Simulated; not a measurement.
# C₃N₄ — field gradients at the nuclei

The cell is a Materials Project structure (computed, not necessarily an observed phase).

```cif
data_C3N4
_symmetry_space_group_name_H-M 'P-6m2'
_symmetry_Int_Tables_number 187
_cell_length_a 7.1345
_cell_length_b 7.1345
_cell_length_c 7.0399
_cell_angle_alpha 90.000
_cell_angle_beta 90.000
_cell_angle_gamma 120.000
loop_
_atom_site_label
_atom_site_type_symbol
_atom_site_symmetry_multiplicity
_atom_site_Wyckoff_symbol
_atom_site_fract_x
_atom_site_fract_y
_atom_site_fract_z
C1 C 3 j 0.0952 0.5476 0.0000
C4 C 3 j 0.7794 0.5587 0.0000
C7 C 3 k 0.1125 0.2249 0.5000
C10 C 3 k 0.7864 0.2136 0.5000
N13 N 1 c 0.3333 0.6667 0.0000
N14 N 6 l 0.6684 0.0053 0.0000
N17 N 1 e 0.6667 0.3333 0.0000
N18 N 6 m 0.0020 0.3297 0.5000
N21 N 1 b 0.0000 0.0000 0.5000
N22 N 1 f 0.6667 0.3333 0.5000
```

One atom of each set is listed.

Computed with an electronic-structure code: DFT, PBE, plane waves and PAW, scalar-relativistic, 420 eV cutoff, Γ-centred 5×5×4 k-points, Fermi–Dirac smearing 0.02 eV.

Conventions: |V_zz| ≥ |V_yy| ≥ |V_xx|, η = (V_xx − V_yy)/V_zz, C_Q = eQV_zz/h.

¹⁴N: I = 1, Q = 20.44 mb. Quadrupole moments are those of Pyykkö's year-2017 table.

```json
{"site": "C1", "atoms": "3", "first shell": "3 N at 1.34–1.47 Å", "V_xx, V_yy, V_zz (10²¹ V/m²)": "0.38, 1.62, -2.00", "η": "0.62", "C_Q (MHz)": "–"}
{"site": "C4", "atoms": "3", "first shell": "3 N at 1.33–1.39 Å", "V_xx, V_yy, V_zz (10²¹ V/m²)": "0.92, 1.66, -2.59", "η": "0.29", "C_Q (MHz)": "–"}
{"site": "C7", "atoms": "3", "first shell": "3 N at 1.33–1.39 Å", "V_xx, V_yy, V_zz (10²¹ V/m²)": "0.84, 1.72, -2.57", "η": "0.34", "C_Q (MHz)": "–"}
{"site": "C10", "atoms": "3", "first shell": "3 N at 1.33–1.48 Å", "V_xx, V_yy, V_zz (10²¹ V/m²)": "0.54, 1.52, -2.06", "η": "0.47", "C_Q (MHz)": "–"}
{"site": "N13", "atoms": "1", "first shell": "3 C at 1.47 Å", "V_xx, V_yy, V_zz (10²¹ V/m²)": "4.13, 4.13, -8.26", "η": "0.00", "C_Q (MHz)": "-4.08"}
{"site": "N14", "atoms": "6", "first shell": "2 C at 1.33–1.34 Å, angle 119°", "V_xx, V_yy, V_zz (10²¹ V/m²)": "3.35, 6.02, -9.37", "η": "0.28", "C_Q (MHz)": "-4.63"}
{"site": "N17", "atoms": "1", "first shell": "3 C at 1.39 Å", "V_xx, V_yy, V_zz (10²¹ V/m²)": "1.43, 1.43, -2.85", "η": "0.00", "C_Q (MHz)": "-1.41"}
{"site": "N18", "atoms": "6", "first shell": "2 C at 1.33 Å, angle 118°", "V_xx, V_yy, V_zz (10²¹ V/m²)": "3.42, 5.96, -9.38", "η": "0.27", "C_Q (MHz)": "-4.64"}
{"site": "N21", "atoms": "1", "first shell": "3 C at 1.39 Å", "V_xx, V_yy, V_zz (10²¹ V/m²)": "1.38, 1.38, -2.75", "η": "0.00", "C_Q (MHz)": "-1.36"}
{"site": "N22", "atoms": "1", "first shell": "3 C at 1.48 Å", "V_xx, V_yy, V_zz (10²¹ V/m²)": "4.14, 4.14, -8.28", "η": "0.00", "C_Q (MHz)": "-4.09"}
```

An axis of threefold or higher order runs through N13, N17, N21 and N22, so V_zz lies along it and η is zero. At N14 and N18 V_zz points along the bisector of its two bonds (within 3°) in each case.

C has no stable isotope with a ground-state quadrupole moment in the table, so no C_Q is given.

Hardware: 1 thread of Arm Neoverse V1 (aarch64; 8 cores open to the job, memory cap 2.5 GiB, no GPU), a shared host with a load of 0.4 a core. Wall time 63 s, CPU time 63 s, peak memory 0.67 GiB.
